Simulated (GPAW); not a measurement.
# TlBr (Pm-3m) in GPAW: notebook

Aim: see how the results for TlBr move with the level of theory and the settings. Levels: LDA, rSCAN, PBEsol. Tasks: band structure, equation of state.

Everything below comes from runs of GPAW 26.7.0. Logs are shortened: lines on timing, memory, paths and dates and some standing lists are left out, and cuts for length are marked. The log counts tension as positive stress, the text compression.

## (1) The structure

It takes space group Pm-3m (No. 221, cubic). The conventional cell has a = 3.980 Å, b = 3.980 Å, c = 3.980 Å, α = 90.00°, β = 90.00°, γ = 90.00°. Tl (site symmetry m-3m) is surrounded by 8 Br at 3.45 Å. Br (site symmetry m-3m) has 8 Tl at 3.45 Å as nearest neighbours.

## (2) Band structure, LDA

The input, run.py:

```python
from ase.dft.bandgap import bandgap
from ase.io import read, write
from ase.units import GPa
from gpaw import GPAW, PW, setup_paths

setup_paths.insert(0, '.')

atoms = read('TlBr.xyz')

calc = GPAW(mode=PW(600),
            xc='LDA',
            kpts={'size': (6, 6, 6), 'gamma': True},
            occupations={'name': 'fermi-dirac', 'width': 0.05},
            setups={'Br': 'jth', 'Tl': 'jth'},
            nbands=-9,
            convergence={'density': 1e-05, 'energy': 1e-05},
            maxiter=150,
            txt='gpaw.txt')
atoms.calc = calc
energy = atoms.get_potential_energy()
forces = atoms.get_forces()
stress = atoms.get_stress()
calc.write('gs.gpw')
write('result.traj', atoms)
print(f'Energy: {energy:.6f} eV')
print('Forces (eV/A):')
print(forces.round(4))
print('Stress (GPa):', (stress / GPa).round(3))
print('Fermi level:', round(calc.get_fermi_level(), 4), 'eV')
print(f'Gap: {bandgap(calc)[0]:.4f} eV, direct: {bandgap(calc, direct=True)[0]:.4f} eV')

path = atoms.cell.bandpath('GXMGRX,MR', npoints=80, eps=1e-4)
bs_calc = calc.fixed_density(kpts=path, symmetry='off', nbands=-21,
                             convergence={'bands': 'CBM+6.0', 'eigenstates': 1e-6}, txt='bands.txt')
bs = bs_calc.band_structure()
bs.write('bs.json')
print(f'Gap on the path: {bandgap(bs_calc)[0]:.4f} eV')
```

The input, TlBr.xyz:

```xyz
2
Lattice="3.9800000000 0.0000000000 0.0000000000 0.0000000000 3.9800000000 0.0000000000 0.0000000000 0.0000000000 3.9800000000" Properties=species:S:1:pos:R:3 pbc="T T T"
Tl     0.0000000000      0.0000000000      0.0000000000
Br     1.9900000000      1.9900000000      1.9900000000
```

Potentials or basis: JTH PAW 2.0, LDA, pw.

Command:

```
$ OMP_NUM_THREADS=1 python run.py
```

gpaw.txt:

```text
__  _  _
 | _ |_)|_||  |
 |__||  | ||/\| - 26.7.0

Input parameters:
  mode=PW(ecut=600.0),
  convergence={'density': 1e-05, 'energy': 1e-05},
  kpts=MonkhorstPack(size=(6, 6, 6), gamma=True),
  maxiter=150,
  nbands=-9,
  occupations=Occupations(name='fermi-dirac', width=0.05),
  setups={'Br': 'jth', 'Tl': 'jth'},
  xc=XC(name='LDA')

Diagonalizing LCAO Hamiltonian
Converting LCAO to pw mode
   .---------.
  /|         |
 * |         |
 | |   Br    |
 | |         |
 | .---------.
 |/         /
 Tl--------*

Atoms  # Å, Bohr magnetons
|   | symbol |        x |        y |        z |    initial magnetic moments |
|---|--------|----------|----------|----------|-----------------------------|
| 0 |     Tl | 0.000000 | 0.000000 | 0.000000 | ( 0.0000,  0.0000,  0.0000) |
| 1 |     Br | 1.990000 | 1.990000 | 1.990000 | ( 0.0000,  0.0000,  0.0000) |

Unit cell  # Å
| periodic |        x |        y |        z |  lengths |    angles |
|----------|----------|----------|----------|----------|-----------|
|      yes | 3.980000 | 0.000000 | 0.000000 | 3.980000 | 90.000000 |
|      yes | 0.000000 | 3.980000 | 0.000000 | 3.980000 | 90.000000 |
|      yes | 0.000000 | 0.000000 | 3.980000 | 3.980000 | 90.000000 |

Number of symmetries: 48
Symmetry operations  # r_c * U_cc + t_c -> r_c
|    | kind |            matrix            |
|----|------|------------------------------|
|  0 |  E   |  1, 0, 0,  0, 1, 0,  0, 0, 1 |
|  1 |  σ   |  1, 0, 0,  0, 1, 0,  0, 0,-1 |
|  2 |  σ   |  1, 0, 0,  0, 0, 1,  0, 1, 0 |
|  3 |  C4  |  1, 0, 0,  0, 0, 1,  0,-1, 0 |
|  4 |  C4  |  1, 0, 0,  0, 0,-1,  0, 1, 0 |
|  5 |  σ   |  1, 0, 0,  0, 0,-1,  0,-1, 0 |
|  6 |  σ   |  1, 0, 0,  0,-1, 0,  0, 0, 1 |
|  7 |  C2  |  1, 0, 0,  0,-1, 0,  0, 0,-1 |
|  8 |  σ   |  0, 1, 0,  1, 0, 0,  0, 0, 1 |
|  9 |  C2  |  0, 1, 0,  1, 0, 0,  0, 0,-1 |
| 10 |  C3  |  0, 1, 0,  0, 0, 1,  1, 0, 0 |
| 11 |  S6  |  0, 1, 0,  0, 0, 1, -1, 0, 0 |
| 12 |  S6  |  0, 1, 0,  0, 0,-1,  1, 0, 0 |
| 13 |  C3  |  0, 1, 0,  0, 0,-1, -1, 0, 0 |
| 14 |  C4  |  0, 1, 0, -1, 0, 0,  0, 0, 1 |
| 15 |  S4  |  0, 1, 0, -1, 0, 0,  0, 0,-1 |
| 16 |  C3  |  0, 0, 1,  1, 0, 0,  0, 1, 0 |
| 17 |  S6  |  0, 0, 1,  1, 0, 0,  0,-1, 0 |
| 18 |  σ   |  0, 0, 1,  0, 1, 0,  1, 0, 0 |
| 19 |  C4  |  0, 0, 1,  0, 1, 0, -1, 0, 0 |
| 20 |  C2  |  0, 0, 1,  0,-1, 0,  1, 0, 0 |
| 21 |  S4  |  0, 0, 1,  0,-1, 0, -1, 0, 0 |
| 22 |  S6  |  0, 0, 1, -1, 0, 0,  0, 1, 0 |
| 23 |  C3  |  0, 0, 1, -1, 0, 0,  0,-1, 0 |
| 24 |  S6  |  0, 0,-1,  1, 0, 0,  0, 1, 0 |
| 25 |  C3  |  0, 0,-1,  1, 0, 0,  0,-1, 0 |
| 26 |  C4  |  0, 0,-1,  0, 1, 0,  1, 0, 0 |
| 27 |  σ   |  0, 0,-1,  0, 1, 0, -1, 0, 0 |
| 28 |  S4  |  0, 0,-1,  0,-1, 0,  1, 0, 0 |
| 29 |  C2  |  0, 0,-1,  0,-1, 0, -1, 0, 0 |
| 30 |  C3  |  0, 0,-1, -1, 0, 0,  0, 1, 0 |
| 31 |  S6  |  0, 0,-1, -1, 0, 0,  0,-1, 0 |
| 32 |  C4  |  0,-1, 0,  1, 0, 0,  0, 0, 1 |
| 33 |  S4  |  0,-1, 0,  1, 0, 0,  0, 0,-1 |
| 34 |  S6  |  0,-1, 0,  0, 0, 1,  1, 0, 0 |
| 35 |  C3  |  0,-1, 0,  0, 0, 1, -1, 0, 0 |
| 36 |  C3  |  0,-1, 0,  0, 0,-1,  1, 0, 0 |
| 37 |  S6  |  0,-1, 0,  0, 0,-1, -1, 0, 0 |
| 38 |  σ   |  0,-1, 0, -1, 0, 0,  0, 0, 1 |
| 39 |  C2  |  0,-1, 0, -1, 0, 0,  0, 0,-1 |
| 40 |  σ   | -1, 0, 0,  0, 1, 0,  0, 0, 1 |
| 41 |  C2  | -1, 0, 0,  0, 1, 0,  0, 0,-1 |
| 42 |  C2  | -1, 0, 0,  0, 0, 1,  0, 1, 0 |
| 43 |  S4  | -1, 0, 0,  0, 0, 1,  0,-1, 0 |
| 44 |  S4  | -1, 0, 0,  0, 0,-1,  0, 1, 0 |
[... 65 lines left out ...]
    | kind |    occ | energy [eV] | rcut [Å] |
    |------|--------|-------------|----------|
    |   6s |  2.000 |      -9.830 |    1.068 |
    |    s |        |      34.014 |    1.012 |
    |   6p |  1.000 |      -2.576 |    1.168 |
    |    p |        |      27.211 |    1.168 |
    |   5d | 10.000 |     -15.624 |    1.278 |
    |    d |        |      20.409 |    1.278 |

    Using partial waves for Tl as LCAO basis

  Br:
    name:    Bromine
    Z:       35.0
    valence: 7
    core:    28
    charge:  0.0  # [|e|]
    compensation charges:
      type: bessel
      rc: 1.06  # [Å]
      lmax: 2
    cutoffs:
      filter: 1.17  # [Å]
      core: 2.43  # [Å]
    projectors
    | kind |    occ | energy [eV] | rcut [Å] |
    |------|--------|-------------|----------|
    |   4s |  2.000 |     -20.320 |    1.169 |
    |    s |        |      27.211 |    1.169 |
    |   4p |  5.000 |      -8.002 |    1.007 |
    |    p |        |      40.817 |    1.007 |

    Using partial waves for Br as LCAO basis

Reference energy: -621455.994578  # eV

eigensolver:
  PPCG
  Converge bands: occupied
  niter=2

density mixing:
  MSR1-Mixer
  Pratt-step length: 0.05
  Maximum mixing coefficient: 0.75
  Old densities: 10
  SVD Regularization: 0.005
  Good broyden scale: 1.0
  Trust region scale: 1.0
  Backstep threshold: 4.0
  History deletion threshold: 6.0
  Fourier metric: weight=20.0, sigma=0.015

occupation numbers:
  Fermi-Dirac:
    width: 0.0500  # eV

poisson solver:
  ecut: 4800.0  # eV

xc functional:
  name: None

convergence criteria:
- Maximum integral of absolute [dens]ity change: 1e-05 electrons / valence electron
- Maximum [total energy] change in last 3 cyles: 1e-05 eV / valence electron
- Maximum integral of absolute [eigenst]ate change: 4e-08 eV^2 / valence electron
maximum number of iterations: 150

SCF iterations
|iter     | |      energy | eigst |  dens |
|---------|-|-------------|-------|-------|
|iter:   1| |   -6.010139 | -1.02 |       |
|iter:   2| |   -5.970942 | -2.78 | -1.41 |
|iter:   3| |   -5.817042 | -1.90 | -1.45 |
|iter:   4| |   -5.814702 | -3.77 | -2.00 |
|iter:   5| |   -5.814403 | -4.59 | -2.48 |
|iter:   6| |   -5.814407 | -5.73 | -3.23 |
|iter:   7| |   -5.814407c| -6.83 | -3.91 |
|iter:   8| |   -5.814407c| -7.61c| -5.18c|

Converged in 8 steps
Energy contributions relative to reference atoms: (reference = -621455.994578)

Energy contributions:
  Kinetic:           6.391243
  Coulomb:          -6.558548
  Zero:             -0.021776
  External:          0.000000
  Xc:               -5.625326
  Entropy:          -0.000000
  Spinorbit:         0.000000
  ----------------------------
  Free energy:      -5.814407
  Extrapolated:     -5.814407

dipole moment: (-14.356747, -14.356747, -14.356747)  # |e|*Ang

Fermi level: 2.786
Eigenvalues  # (at kpt = [0.000, 0.000, 0.000])
| band index |      eig [eV] | occ [0-2] |
|------------|---------------|-----------|
|          0 |       -11.806 |     2.000 |
|        ... |               |           |
|          2 |        -8.063 |     2.000 |
|          3 |        -7.889 |     2.000 |
|          4 |        -7.889 |     2.000 |
|          5 |        -7.889 |     2.000 |
|          6 |        -2.841 |     2.000 |
|          7 |         0.676 |     2.000 |
[... 9 lines left out ...]
|         17 |        15.467 |     0.000 |
|         18 |        15.467 |     0.000 |

Gap: 1.671 eV
Transition (v -> c):
  (s=0, k=10, n=9, [0.50, 0.00, 0.00]) -> (s=0, k=10, n=10, [0.50, 0.00, 0.00])
No difference between direct/indirect transitions

Forces  # eV/Ang
|        x |        y |        z |
|----------|----------|----------|
| -0.00000 | -0.00000 | -0.00000 |  # Tl   0
|  0.00000 |  0.00000 |  0.00000 |  # Br   1

Stress tensor  # eV/Ang^3
|        x |        y |        z |
|----------|----------|----------|
| 0.016944 | 0.000000 | 0.000000 |
| 0.000000 | 0.016944 | 0.000000 |
| 0.000000 | 0.000000 | 0.016944 |

# Writing to gs.gpw (mode='')
```

stdout:

```text
Energy: -5.814407 eV
Forces (eV/A):
[[-0. -0. -0.]
 [ 0.  0.  0.]]
Stress (GPa): [2.715 2.715 2.715 0.    0.    0.   ]
Fermi level: 2.7858 eV
Gap: 1.6711 eV, direct: 1.6711 eV
Gap on the path: 1.6711 eV
```

Wall time 54 s (1 thread of Intel Xeon at 2.60GHz (Ice Lake), shared host); peak memory 0.31 GiB.

Results:

| Property | Result |
| --- | --- |
| Free energy | -5.8144 eV |
| Pressure | -2.7 GPa |
| Band gap on the k mesh | 1.67 eV, direct |
| Band gap along the path | 1.67 eV, direct |

Levels at the corners of the path, in eV from the valence-band top:
| point | band 6 | band 7 | band 8 | band 9 | band 10 | band 11 | band 12 | band 13 | band 14 | band 15 |
| --- | --- | --- | --- | --- | --- | --- | --- | --- | --- | --- |
| Γ | -9.84 | -4.79 | -1.28 | -1.28 | -1.28 | 6.90 | 6.90 | 7.10 | 7.10 | 7.10 |
| X | -9.83 | -5.63 | -0.76 | -0.76 | 0.00 | 1.67 | 5.64 | 5.64 | 7.91 | 10.26 |
| M | -9.78 | -3.87 | -2.95 | -2.95 | -0.67 | 4.75 | 4.75 | 7.25 | 7.55 | 10.25 |
| Γ | -9.84 | -4.79 | -1.28 | -1.28 | -1.28 | 6.90 | 6.90 | 7.10 | 7.10 | 7.10 |
| R | -9.77 | -2.87 | -1.89 | -1.89 | -1.89 | 1.98 | 1.98 | 1.98 | 12.63 | 12.63 |
| X | -9.83 | -5.63 | -0.76 | -0.76 | 0.00 | 1.67 | 5.64 | 5.64 | 7.91 | 10.26 |
| M | -9.78 | -3.87 | -2.95 | -2.95 | -0.67 | 4.75 | 4.75 | 7.25 | 7.55 | 10.25 |
| R | -9.77 | -2.87 | -1.89 | -1.89 | -1.89 | 1.98 | 1.98 | 1.98 | 12.63 | 12.63 |

Caveat: the program truncates these outside data sets; spin-orbit coupling is left out, which as a rule narrows the gap of such compounds by several tenths of an eV. LDA gaps usually lie below the measured ones, often by a third to a half.

## (3) Band structure, rSCAN, spin-orbit coupling, no magnetisation

The input, run.py:

```python
import numpy as np
from ase.dft.bandgap import bandgap
from ase.io import read, write
from ase.units import GPa
from gpaw import GPAW, PW
from gpaw.spinorbit import soc_eigenstates

atoms = read('POSCAR')

calc = GPAW(mode=PW(600),
            xc='MGGA_X_RSCAN+MGGA_C_RSCAN',
            kpts={'size': (6, 6, 6), 'gamma': True},
            occupations={'name': 'fermi-dirac', 'width': 0.05},
            nbands=19,
            convergence={'density': 1e-05, 'energy': 1e-05},
            maxiter=150,
            txt='gpaw.txt')
atoms.calc = calc
energy = atoms.get_potential_energy()
forces = atoms.get_forces()
stress = atoms.get_stress()
calc.write('gs.gpw')
write('result.traj', atoms)
print(f'Energy: {energy:.6f} eV')
print('Forces (eV/A):')
print(forces.round(4))
print('Stress (GPa):', (stress / GPa).round(3))
print('Fermi level:', round(calc.get_fermi_level(), 4), 'eV')
print(f'Gap: {bandgap(calc)[0]:.4f} eV, direct: {bandgap(calc, direct=True)[0]:.4f} eV')

path = atoms.cell.bandpath('GXMGRX,MR', npoints=80, eps=1e-4)
bs_calc = calc.fixed_density(kpts=path, symmetry='off', nbands=32,
                             convergence={'bands': 'CBM+6.0', 'eigenstates': 1e-6}, txt='bands.txt')
bs = bs_calc.band_structure()
bs.write('bs.json')
print(f'Gap on the path: {bandgap(bs_calc)[0]:.4f} eV')

soc = soc_eigenstates(bs_calc, theta=90, phi=45, ignore_xc_potential=True)
np.savetxt('soc_bands.dat', soc.eigenvalues(), fmt='%.4f')
mesh = soc_eigenstates('gs.gpw', theta=90, phi=45, ignore_xc_potential=True)
np.savetxt('soc_mesh.dat', mesh.eigenvalues(), fmt='%.4f')
print('Fermi level with spin-orbit coupling:', round(mesh.fermi_level, 4), 'eV')
```

The input, POSCAR:

```
TlBr
1.0
    3.9800000000      0.0000000000      0.0000000000
    0.0000000000      3.9800000000      0.0000000000
    0.0000000000      0.0000000000      3.9800000000
Tl Br
1 1
Direct
    0.0000000000      0.0000000000      0.0000000000
    0.5000000000      0.5000000000      0.5000000000
```

Potentials or basis: GPAW PAW data sets (gpaw-data 1.2.1), pw.

Command:

```
$ OMP_NUM_THREADS=1 python run.py
```

It took 2 min on 1 thread of Intel Xeon at 2.60GHz (Ice Lake), shared host; peak memory 0.48 GiB.

It converged, with:

```
Free energy             : -86.3716 eV
Pressure                : 0.2 GPa
Band gap on the k mesh  : 1.40 eV, indirect (least direct gap 1.95 eV)
Band gap along the path : 1.33 eV, indirect (least direct gap 1.94 eV)
```

Levels at the corners of the path, in eV from the valence-band top:
| point | band 18 | band 19 | band 20 | band 21 | band 22 | band 23 |
| --- | --- | --- | --- | --- | --- | --- |
| Γ | -1.25 | -1.25 | -1.25 | 5.74 | 5.74 | 7.45 |
| X | -0.77 | 0.00 | 0.00 | 1.94 | 1.94 | 5.46 |
| M | -3.06 | -0.85 | -0.85 | 4.32 | 4.32 | 5.59 |
| Γ | -1.25 | -1.25 | -1.25 | 5.74 | 5.74 | 7.45 |
| R | -1.95 | -1.95 | -1.95 | 1.33 | 1.33 | 2.85 |
| X | -0.77 | 0.00 | 0.00 | 1.94 | 1.94 | 5.46 |
| M | -3.06 | -0.85 | -0.85 | 4.32 | 4.32 | 5.59 |
| R | -1.95 | -1.95 | -1.95 | 1.33 | 1.33 | 2.85 |

Caveat: spin-orbit coupling was added after a scalar SCF, so levels and gaps hold it while energy, forces, pressure and moments don't; this program's spin-orbit splittings come out too wide for heavy elements; the PAW data sets were made with another functional, which shifts forces and pressure a little.

## (4) Equation of state, PBEsol

The input, run.py:

```python
from ase.eos import EquationOfState
from ase.io import Trajectory, read
from ase.units import GPa
from gpaw import GPAW, PW, setup_paths

setup_paths.insert(0, '.')

atoms = read('TlBr.cif')

traj = Trajectory('eos.traj', 'w')
volumes, energies = [], []
for x in [0.94, 0.96, 0.98, 1.0, 1.02, 1.04, 1.06]:
    a = atoms.copy()
    a.set_cell(atoms.cell * x**(1 / 3), scale_atoms=True)
    calc = GPAW(mode=PW(600),
                xc='PBEsol',
                kpts={'size': (6, 6, 6), 'gamma': True},
                occupations={'name': 'fermi-dirac', 'width': 0.05},
                nbands=19,
                convergence={'density': 1e-05, 'energy': 1e-05},
                maxiter=150,
                txt=f'eos-{x:.2f}.txt')
    a.calc = calc
    energies.append(a.get_potential_energy(force_consistent=True))
    volumes.append(a.get_volume())
    p = -a.get_stress()[:3].mean() / GPa
    calc.write(f'eos-{x:.2f}.gpw')
    traj.write(a)
    print(f'{x:.2f} {volumes[-1]:10.4f} A^3 {energies[-1]:14.6f} eV {p:9.3f} GPa', flush=True)

v0, e0, B = EquationOfState(volumes, energies, eos='birchmurnaghan').fit()
print(f'V0 = {v0:.4f} A^3, E0 = {e0:.6f} eV, B0 = {B / GPa:.2f} GPa')
```

The input, TlBr.cif:

```cif
data_TlBr
_cell_length_a 3.98000000
_cell_length_b 3.98000000
_cell_length_c 3.98000000
_cell_angle_alpha 90.00000000
_cell_angle_beta 90.00000000
_cell_angle_gamma 90.00000000
_space_group_name_H-M_alt 'P1'
_space_group_name_Hall 'P 1'
_space_group_IT_number 1
loop_
_space_group_symop_operation_xyz
'x,y,z'
loop_
_atom_site_label
_atom_site_type_symbol
_atom_site_symmetry_multiplicity
_atom_site_Wyckoff_symbol
_atom_site_fract_x
_atom_site_fract_y
_atom_site_fract_z
_atom_site_occupancy
Tl1 Tl 1 a 0.0000000000 0.0000000000 0.0000000000 1
Br1 Br 1 a 0.5000000000 0.5000000000 0.5000000000 1
```

Potentials or basis: PAW data sets generated in the run's folder for this functional, pw.

Command:

```
$ gpaw-setup -f PBEsol Br Tl
$ OMP_NUM_THREADS=1 python run.py
```

The log of the run:

```text
__  _  _
 | _ |_)|_||  |
 |__||  | ||/\| - 26.7.0

Input parameters:
  mode=PW(ecut=600.0),
  convergence={'density': 1e-05, 'energy': 1e-05},
  kpts=MonkhorstPack(size=(6, 6, 6), gamma=True),
  maxiter=150,
  nbands=19,
  occupations=Occupations(name='fermi-dirac', width=0.05),
  xc=XC(name='PBEsol')

Diagonalizing LCAO Hamiltonian
Converting LCAO to pw mode
   .---------.
  /|         |
 * |         |
 | |         |
 | |   Br    |
 | .---------.
 |/         /
 Tl--------*

Atoms  # Å, Bohr magnetons
|   | symbol |        x |        y |        z |    initial magnetic moments |
|---|--------|----------|----------|----------|-----------------------------|
| 0 |     Tl | 0.000000 | 0.000000 | 0.000000 | ( 0.0000,  0.0000,  0.0000) |
| 1 |     Br | 1.963105 | 1.963105 | 1.963105 | ( 0.0000,  0.0000,  0.0000) |

[... 195 lines left out ...]
|iter:   2| |   -6.414035 | -2.84 | -1.41 |
|iter:   3| |   -6.260197 | -2.29 | -1.45 |
|iter:   4| |   -6.259222 | -4.32 | -2.01 |
|iter:   5| |   -6.259251 | -4.83 | -2.45 |
|iter:   6| |   -6.259267c| -6.04 | -3.31 |
|iter:   7| |   -6.259270c| -6.85 | -3.81 |
|iter:   8| |   -6.259270c| -7.52c| -4.81 |
|iter:   9| |   -6.259270c| -8.13c| -5.61c|

Converged in 9 steps
Energy contributions relative to reference atoms: (reference = -620751.854752)

Energy contributions:
  Kinetic:          11.225726
  Coulomb:         -11.733479
  Zero:              0.018133
  External:          0.000000
  Xc:               -5.769650
  Entropy:          -0.000000
  Spinorbit:         0.000000
  ----------------------------
  Free energy:      -6.259270
  Extrapolated:     -6.259270

dipole moment: (-16.290009, -16.290009, -16.290009)  # |e|*Ang

Fermi level: 4.306
Eigenvalues  # (at kpt = [0.000, 0.000, 0.000])
| band index |      eig [eV] | occ [0-2] |
|------------|---------------|-----------|
|          0 |       -10.509 |     2.000 |
|        ... |               |           |
|          2 |        -6.653 |     2.000 |
|          3 |        -6.454 |     2.000 |
|          4 |        -6.454 |     2.000 |
|          5 |        -6.454 |     2.000 |
|          6 |        -1.273 |     2.000 |
|          7 |         1.987 |     2.000 |
[... 9 lines left out ...]
|         17 |        16.972 |     0.000 |
|         18 |        16.972 |     0.000 |

Gap: 1.567 eV
Transition (v -> c):
  (s=0, k=10, n=9, [0.50, 0.00, 0.00]) -> (s=0, k=10, n=10, [0.50, 0.00, 0.00])
No difference between direct/indirect transitions

Stress tensor  # eV/Ang^3
|        x |        y |        z |
|----------|----------|----------|
| 0.001937 | 0.000000 | 0.000000 |
| 0.000000 | 0.001937 | 0.000000 |
| 0.000000 | 0.000000 | 0.001937 |

# Writing to eos-0.96.gpw (mode='')
```

It took 73 s on 1 thread of Intel Xeon at 2.60GHz (Ice Lake), shared host; peak memory 0.25 GiB.

What came out:

| Property | Result |
| --- | --- |
| Equilibrium volume | 29.92 Å³/atom |
| Bulk modulus | 27 GPa |
| Pressure derivative of the bulk modulus | 5.3 |

Energy against volume, from the lowest point:
```csv
volume (Å³/atom),energy (meV/atom)
29.631,0.00
30.262,0.08
30.892,2.27
31.522,6.29
32.153,11.94
32.783,18.99
33.414,27.28
```

[end of part 1 of 2]
